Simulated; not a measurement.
Simulated. Plane-wave DFT: natural occupations of the f shells on orthogonalised atomic orbitals at the end of the run, rising, by spin; atoms or cell relaxed as the task says.

```
cell
1.0
    -1.5281    4.2335    4.4732
    -1.5281   -4.2335    4.4732
     9.4784    0.0000    4.4081
Cu Eu Sn
7 4 8
Direct
  0.8000 0.8000 0.2582
  0.8000 0.3000 0.7582
  0.3000 0.8000 0.7582
  0.7000 0.7000 0.7418
  0.2000 0.2000 0.7418
  0.1952 0.7160 0.2331
  0.7120 0.1960 0.2457
  0.0000 0.0000 0.0000
  0.5000 0.5000 0.0000
  0.5000 0.0000 0.5000
  0.0000 0.5000 0.5000
  0.9631 0.9631 0.6404
  0.4631 0.4631 0.6404
  0.4727 0.9585 0.1423
  0.9673 0.4669 0.1431
  0.0367 0.0366 0.3646
  0.5269 0.5358 0.3563
  0.5369 0.0369 0.8596
  0.0369 0.5369 0.8596
```

Starting moments (μB): Eu number 1 7.37, Eu number 2 7.37, Eu number 3 7.37, Eu number 4 7.37; others 0.

- cell charge: 0 e
- spin: collinear
- scf start: atoms
- lower state search: off
- functional: PBEsol
- wave cutoff: 420 eV
- k mesh: 4, 4, 2
- k shift: 0.5, 0.5, 0.5 mesh steps
- gaussian smearing: 0.05 eV
- task: relax atoms

Problem. How are the f shells occupied at the end?

Solution. 

```json
{"shell atom": "8", "shell element": "Eu", "shell spin": "up", "shell occupation 1 (e)": "0.95", "shell occupation 2 (e)": "0.96", "shell occupation 3 (e)": "0.96", "shell occupation 4 (e)": "0.97", "shell occupation 5 (e)": "0.97", "shell occupation 6 (e)": "0.98", "shell occupation 7 (e)": "0.98"}
{"shell atom": "8", "shell element": "Eu", "shell spin": "down", "shell occupation 1 (e)": "0", "shell occupation 2 (e)": "0", "shell occupation 3 (e)": "0", "shell occupation 4 (e)": "0", "shell occupation 5 (e)": "0", "shell occupation 6 (e)": "0.01", "shell occupation 7 (e)": "0.01"}
{"shell atom": "9", "shell element": "Eu", "shell spin": "up", "shell occupation 1 (e)": "0.95", "shell occupation 2 (e)": "0.95", "shell occupation 3 (e)": "0.97", "shell occupation 4 (e)": "0.97", "shell occupation 5 (e)": "0.98", "shell occupation 6 (e)": "0.98", "shell occupation 7 (e)": "0.98"}
{"shell atom": "9", "shell element": "Eu", "shell spin": "down", "shell occupation 1 (e)": "0", "shell occupation 2 (e)": "0", "shell occupation 3 (e)": "0", "shell occupation 4 (e)": "0", "shell occupation 5 (e)": "0", "shell occupation 6 (e)": "0.01", "shell occupation 7 (e)": "0.01"}
{"shell atom": "10", "shell element": "Eu", "shell spin": "up", "shell occupation 1 (e)": "0.94", "shell occupation 2 (e)": "0.95", "shell occupation 3 (e)": "0.96", "shell occupation 4 (e)": "0.97", "shell occupation 5 (e)": "0.97", "shell occupation 6 (e)": "0.98", "shell occupation 7 (e)": "0.99"}
{"shell atom": "10", "shell element": "Eu", "shell spin": "down", "shell occupation 1 (e)": "0", "shell occupation 2 (e)": "0", "shell occupation 3 (e)": "0", "shell occupation 4 (e)": "0", "shell occupation 5 (e)": "0", "shell occupation 6 (e)": "0.01", "shell occupation 7 (e)": "0.01"}
{"shell atom": "11", "shell element": "Eu", "shell spin": "up", "shell occupation 1 (e)": "0.94", "shell occupation 2 (e)": "0.95", "shell occupation 3 (e)": "0.96", "shell occupation 4 (e)": "0.97", "shell occupation 5 (e)": "0.97", "shell occupation 6 (e)": "0.98", "shell occupation 7 (e)": "0.99"}
{"shell atom": "11", "shell element": "Eu", "shell spin": "down", "shell occupation 1 (e)": "0", "shell occupation 2 (e)": "0", "shell occupation 3 (e)": "0", "shell occupation 4 (e)": "0", "shell occupation 5 (e)": "0", "shell occupation 6 (e)": "0.01", "shell occupation 7 (e)": "0.01"}
```

Caveats: 4f shell without a U, which puts 4f levels too near the Fermi level; occupations loosely converged; open f or d shells may hold a state above the lowest; the supercell is small.

Wall times: PBEsol single point (20 atoms), 55 s; PBEsol cell relaxation (5 atoms), 1.9 min; PBEsol relaxation (19 atoms), 8.4 min. They ran on 8 threads of Arm Neoverse V2. Launch command: `dft run input.yaml --threads 8 --pin off --max-ram 14336MiB --backend cpu --events-out ev --progress --plain --runs-dir out`. The times give a sense of scale, and aren't a controlled comparison. The hosts were shared, so the times are rough. The program was a development build.
